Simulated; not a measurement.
# VRu: equation of state

The task here is to estimate one member of a computed series from the others.

Method: DFT PBE, scalar-relativistic.

### The structure to begin with

Symmetry: Pm-3m, No. 221, cubic system. The conventional cell has a = 3.000 Å, b = 3.000 Å, c = 3.000 Å, α = 90.00°, β = 90.00°, γ = 90.00°. V (site symmetry m-3m) has 8 Ru at 2.60 Å as nearest neighbours. Around Ru (site symmetry m-3m) lie 8 V at 2.60 Å.

Structure file:

```xyz
2
Lattice="3.0000 0.0000 0.0000 0.0000 3.0000 0.0000 0.0000 0.0000 3.0000" Properties=species:S:1:pos:R:3 pbc="T T T"
V     1.5000    1.5000    1.5000
Ru    0.0000    0.0000    0.0000
```

The structure is an experimental refinement, used without relaxation.

Atoms are numbered in the order of the input: V1, Ru2.

The first run:

Contents of input.yaml:

```yaml
crystal:
  lattice:
    - [2.9392792902, 0.0, 0.0]
    - [0.0, 2.9392792902, 0.0]
    - [0.0, 0.0, 2.9392792902]
  atoms:
    - { symbol: V, position: [0.5, 0.5, 0.5], spin: 1.5 }
    - { symbol: Ru, position: [0.0, 0.0, 0.0] }
magnetization:
  spin_polarized: true
kpoints:
  mp_grid: { grid: [11, 11, 11] }
scf:
  occupations: { method: fermi_dirac, width: 0.08 }
hamiltonian:
  xc: pbe
  pseudopotentials: { kind: all_electron, lapw: { basis_error: 0.00025 } }
output:
  forces: true
  stress: true
  eigenvalues: true
```

The run is started by

```sh
> dft run input.yaml --threads 1 --pin off --max-ram 3072MiB --backend cpu --events-out ev --progress --plain --runs-dir out
```

Steps of the session up to this table: Volume × 0.9405, LAPW; Volume × 0.9405, PAW; Volume × 0.9405, crystal datasets; Volume × 0.97, LAPW; Volume × 0.97, PAW; Volume × 1.03, LAPW; Volume × 1.03, PAW; Volume × 1.06, LAPW; Volume × 1.06, PAW; Volume × 1.06, crystal datasets.

One of the session's tables, all rows but one given; the rest of the session is left out.

It belongs to the step «Fits». 

```
          method  volume (Å³/atom)  moment V1 (μB)  moment Ru2 (μB)
            LAPW            12.697            0.00             0.00
            LAPW            13.095            0.20            -0.01
            LAPW            13.500            0.38            -0.03
            LAPW            13.905            0.51            -0.04
            LAPW            14.310            0.61            -0.06
             PAW            12.697            0.00             0.00
             PAW            13.095            0.16            -0.01
             PAW            13.500            0.36            -0.03
             PAW            13.905            0.48            -0.04
             PAW            14.310            0.58            -0.06
crystal datasets            12.697            0.00             0.00
crystal datasets            13.500               ?                ?
crystal datasets            14.310            0.59            -0.06
```

**Question.** Estimate the row for crystal datasets, 13.500.

As computed: moment V1 (μB): 0.37; moment Ru2 (μB): -0.03. In the column «moment V1 (μB)» it lies between PAW, 13.500 (0.36) and LAPW, 13.500 (0.38).

Limits of these values: Warnings in the runs' records: gradients without spin orbit, seeded moment not kept, crystal datasets made.

Cost: 13 timed runs behind this (inputs of 2 atoms) took 9.8 to 77 s of wall time each (median 38 s), on one thread (processor not recorded). The program was a development build.
